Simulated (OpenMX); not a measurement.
**TePt: band structure with PBE**

The system is TePt.

```
Pt Te
1.0
     1.98157    1.14406    6.66103
    -1.98157    1.14406    6.66103
     0.00000   -2.28812    6.66103
Pt Te
2 2
Cartesian
  0.0000 0.0000 2.5911
  0.0000 0.0000 17.3920
  0.0000 0.0000 8.0332
  0.0000 0.0000 11.9499
```

```
Program             : OpenMX 3.8.5
Task                : band structure
Functional          : PBE
Potentials or basis : OpenMX 2013 PBE set, Pt7.0-s3p2d2f1, Te7.0-s3p2d2f1, grid cutoff 500 Ry
k mesh              : 9 × 9 × 9
Occupations         : fermi-dirac, width 0.05 eV
Spin                : no spin polarisation
Mixing scheme       : rmm-diisk
SCF threshold       : 1e-08 Ha
Solver              : band
Max SCF cycles      : 100
```

The pressure is 9.8 GPa. The largest force is 0.842 eV/Å, the band gap along the path is none (metal or under the smearing width) and the mulliken charges are Pt +0.45; Te -0.45 e.

Forces in eV/Å, atoms in the order of the input:
```
Pt   0.000  0.000  0.551
Pt   0.000  0.000 -0.551
Te   0.000 -0.001 -0.842
Te   0.000  0.001  0.842
```

Levels at the corners of the path, in eV from the Fermi level:
| point | band 30 | band 31 | band 32 | band 33 | band 34 | band 35 |
| --- | --- | --- | --- | --- | --- | --- |
| Γ | 0.68 | 0.68 | 0.97 | 1.37 | 2.85 | 2.85 |
| L | -1.95 | -1.83 | -1.04 | 0.37 | 1.39 | 2.13 |
| B1|B | -2.01 | -1.26 | -1.23 | -0.35 | 1.15 | 3.51 |
| Z | -1.53 | 1.24 | 1.24 | 1.97 | 1.97 | 3.59 |
| Γ | 0.68 | 0.68 | 0.97 | 1.37 | 2.85 | 2.85 |
| X|Q | -2.02 | -1.51 | -0.79 | -0.69 | 1.21 | 3.23 |
| F | -1.78 | -1.71 | -1.28 | -1.10 | 2.53 | 3.94 |
| P1 | -1.77 | -1.55 | -1.47 | -0.76 | 2.27 | 2.97 |
| Z|L | -1.53 | 1.24 | 1.24 | 1.97 | 1.97 | 3.59 |
| P | -1.77 | -1.55 | -1.47 | -0.76 | 2.27 | 2.97 |

Run time: 6.9 min on 1 thread of Arm Neoverse V1, on a shared host, peak memory 1 GiB.

Caveat: Mulliken charges move with the basis; spin-orbit coupling is left out, which moves the levels of the heavy elements; the basis of atomic orbitals isn't converged, which shifts pressures, moduli and gaps.
